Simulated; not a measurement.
AlCu: the effect of functional

The system is AlCu.

```
Cu Al
1.0
     3.01736    0.00000    0.00000
     0.00000    3.01736    0.00000
     0.00000    0.00000    3.01736
Cu Al
1 1
Direct
  0.50000 0.50000 0.50000
  0.00000 0.00000 0.00000
```

The cell comes from a database or a generator and needn't be the stable form of this composition.

The cell isn't the ideal one: volume scaled by 1.02.

Alike in all runs:

```yaml
Program: an electronic-structure code
Task: single point
Potentials_or_basis: all-electron LAPW, scalar-relativistic
Cutoff: 229 eV (chosen from the basis error)
Basis_error_allowed: 0.001 eV/atom
k_mesh: 9 × 9 × 9
Occupations: fermi-dirac, width 0.05 eV
Spin: no spin polarisation
```

Problem. One run gave: pressure -10.3 GPa. Which functional did it use?
A. r2SCAN
B. LDA
C. PBEsol

Solution. B.

| functional | pressure (GPa) |
| --- | --- |
| LDA | -10.3 |
| PBEsol | -6.6 |
| r2SCAN | -6.9 |

Wall time of the runs with 2 atoms in the input: PBEsol single point, 8.6 s; LDA single point, 8.7 s; r2SCAN single point, 10 s. They ran on one thread of Intel Xeon at 2.7 GHz. The times give a sense of scale, and aren't a controlled comparison. The hosts were shared, and the program was a development build.
